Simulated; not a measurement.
The system is MgSe.

```xyz
2
Lattice="0.0000 2.9689 2.9689 2.9689 0.0000 2.9689 2.9689 2.9689 0.0000" Properties=species:S:1:pos:R:3 pbc="T T T"
Se    4.4534    4.4534    4.4534
Mg    0.0000    0.0000    0.0000
```

The cell comes from a database or a generator and needn't be the stable form of this composition.

Base run:

- Program: an electronic-structure code
- Functional: LDA
- Potentials or basis: all-electron LAPW, scalar-relativistic
- Cutoff: 226 eV (chosen from the basis error)
- Basis error allowed: 0.001 eV/atom
- k mesh: 8 × 8 × 8
- Occupations: fermi-dirac, width 0.05 eV
- Spin: no spin polarisation

Its results: band gap on the k mesh 2.40 eV, direct; pressure -1.6 GPa.

Q: The run is repeated on the same cell with these changes: functional from LDA to r2SCAN. What comes out?

A: Band gap on the k mesh 3.36 eV, direct; pressure 0.2 GPa.

r2SCAN gives the wider gap, since meta-GGAs in the generalised Kohn-Sham scheme recover part of the derivative discontinuity.

Wall time of the runs with 2 atoms in the input: LDA band structure, 15 s; r2SCAN band structure, 17 s. They ran on one thread of Intel Xeon at 2.7 GHz. This isn't a like-for-like benchmark. The hosts were shared with other jobs. The program was a development build.
